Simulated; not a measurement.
CuPd: how the free axis answers a strain

CuPd, Pm-3m, a = 3.015 Å. The structure is a COD entry; whether it is the stable form wasn't checked. The program: PBE, PAW, 420 eV, Γ-centred 14×14×14 mesh on 2 atoms, Gaussian smearing 0.10 eV; no spin polarisation. Series: biaxial strain in the a-b plane, c and atoms relaxed; x is the strain in per cent. y is the change of c in per cent of 3.015 Å.

| x (%) | y (%) |
| --- | --- |
| -3.0 | ? |
| -2.0 | 3.59 |
| -1.0 | 1.69 |
| 0.0 | 0.00 |
| 1.0 | -1.60 |
| 2.0 | -3.08 |
| 3.0 | -4.50 |

Fit y = c1 x + c2 x² to the other rows, say what c1 measures, and predict the missing y.

Least squares on the rows shown. y = −1.668 x + 0.05802 x². With no stress along c, c1 = −2C12/C11 = -1.668. At −2 the volume would not change at all; a value this near to it means that the crystal resists a change of volume much more than one of shape. At x = -3.0 the fit asked for gives 5.53 %. The run gave 5.71 %, so the fit is 0.18 % too low, 1.8 % of the span of the series, against an rms of 0.02 % on the fitted rows. The row lies outside the fitted range. With a term in x³ added, a fit to the same known rows predicts 5.64 %, so most of the miss is curvature that the known rows already hold.

Wall times with 2 atoms in the input, where recorded: PBE single point, 4.1 s; PBE cell relaxation (6 runs), 34 to 55 s each. They ran on one thread (processor not recorded). Each time covers all that its run computed. The program was a development build.
